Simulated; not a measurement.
A run of the program:

The input input.yaml:

```yaml
crystal:
  lattice:
    - [1.58, 0.9122134253, 6.15]
    - [-1.58, 0.9122134253, 6.15]
    - [0.0, -1.8244268506, 6.15]
  atoms:
    - { symbol: Mo, position: [0.0, 0.0, 0.0] }
    - { symbol: S, position: [0.417, 0.417, 0.417] }
    - { symbol: S, position: [0.25, 0.25, 0.25] }
kpoints:
  mp_grid: { grid: [10, 10, 10] }
  band_path:
    path: [[0.0, 0.0, 0.0], [0.5, 0.0, 0.0], [0.5, 0.181334009, -0.181334009]]
    npoints: 10
scf:
  occupations: { method: fermi_dirac, width: 0.05 }
hamiltonian:
  xc: r2scan
  pseudopotentials: { kind: all_electron, lapw: { basis_error: 0.002 } }
output:
  forces: true
  stress: true
  eigenvalues: true
```

Potentials or basis: all-electron LAPW, scalar-relativistic.

Launch:

```bash
$ dft run input.yaml --threads 2 --pin off --max-ram 8192MiB --backend cpu --events-out ev --progress --plain --runs-dir out
```

Hardware: 2 threads of Arm Neoverse V2 (shared host).

Q: Estimate the wall time of this run.

A: Wall time 42 s on 2 threads of Arm Neoverse V2, on a shared host, peak memory 0.58 GiB. Counts: scf iterations 10, plane waves 453, k points 116, bands 35.
